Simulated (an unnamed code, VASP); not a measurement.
**Mg2Se in VASP and in the unnamed code**

```
Mg Se
1.0
     0.00000    3.36773    3.36773
     3.36773    0.00000    3.36773
     3.36773    3.36773    0.00000
Mg Se
2 1
Cartesian
  5.0516 5.0516 5.0516
  3.3677 3.3677 3.3677
  0.0000 0.0000 0.0000
```

Alike in both runs: functional PBE; k mesh 6 × 6 × 6; occupations gaussian, width 0.1 eV; no spin polarisation.

The unnamed code relaxed the structure, and its values are those at the end. VASP's run is a single point on that final structure, the one shown.

|  | VASP | unnamed code |
| --- | --- | --- |
| version | VASP 6.6.1 | unnamed code |
| potentials or method | VASP PAW PBE potentials, release 64 (Mg, Se) | scalar-relativistic, plane waves, PAW |
| plane-wave cutoff (eV) | 520 | 420 |
| valence electrons in the cell | 10 | 36 |

The unnamed code gave:

```
gap on the k mesh at the Fermi level (eV) : 0.70
least direct gap on the mesh (eV)         : 0.70
pressure (GPa)                            : 0.3
```

Which values does VASP return?

gap on the k mesh at the Fermi level (eV): 0.71; least direct gap on the mesh (eV): 0.71; pressure (GPa): 0.2.

The two sets of potentials don't hold the same shells in valence.

A k mesh can miss the band edges.
